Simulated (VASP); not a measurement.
Runs of VASP 6.6.1 on SrH3Pd. Symmetry: Pm-3m, No. 221, cubic system. Conventional cell: a = 3.845 Å, b = 3.845 Å, c = 3.845 Å, α = 90.00°, β = 90.00°, γ = 90.00°. Sr (site symmetry m-3m) has 12 H at 2.72 Å as nearest neighbours. H (site symmetry 4/mmm) has 2 Pd at 1.92 Å as nearest neighbours. Pd (site symmetry m-3m) is surrounded by 6 H at 1.92 Å. The cell comes from a database or a generator and needn't be the stable form of this composition.

```csv
task,cell,cutoff (eV),target pressure,gap on the mesh (eV),pressure (GPa)
single point,"Pm-3m, 11.37 Å³/atom",520,-,none,0.1
relaxation of cell and atoms,relaxed to 20 GPa,600,20 GPa,none,20.1
single point,"Pm-3m, 9.59 Å³/atom",520,-,none,20.3
single point,"Pm-3m, 10.76 Å³/atom",520,-,none,(a)
relaxation of cell and atoms,relaxed to 5 GPa,600,5 GPa,none,4.9
relaxation of cell and atoms,relaxed,600,-,none,0.0
```

Alike in all rows: level PBE; potentials or basis VASP PAW PBE potentials, release 64 (Sr_sv, H, Pd); no spin polarisation; k mesh 7 × 7 × 7; smearing gaussian 0.05 eV.

**Question.** Fill in the values left out.

**Answer.** (a) 5.2.

Caveats: the cell is relaxed towards a set pressure, so the enthalpy falls and the energy may rise (some runs); so large a pressure means that the cell lies far from this level's equilibrium, or that cutoff or potentials fall short (some runs).

A k mesh can miss the band edges, and the runs leave out spin-orbit coupling on Pd, Sr.

A gap of «none» marks a metal or a gap under the smearing width.

Wall-clock times with 5 atoms in the input: PBE single point (3 runs), 22 to 36 s each; PBE cell relaxation (3 runs), 36 to 86 s each. They ran on one MPI rank of Intel Xeon Platinum 8488C (Sapphire Rapids). Launch command: `mpirun -np 1 vasp_std > vasp.out`. The times give a sense of scale, and aren't a controlled comparison. The hosts were shared with other jobs, which can slow a run.
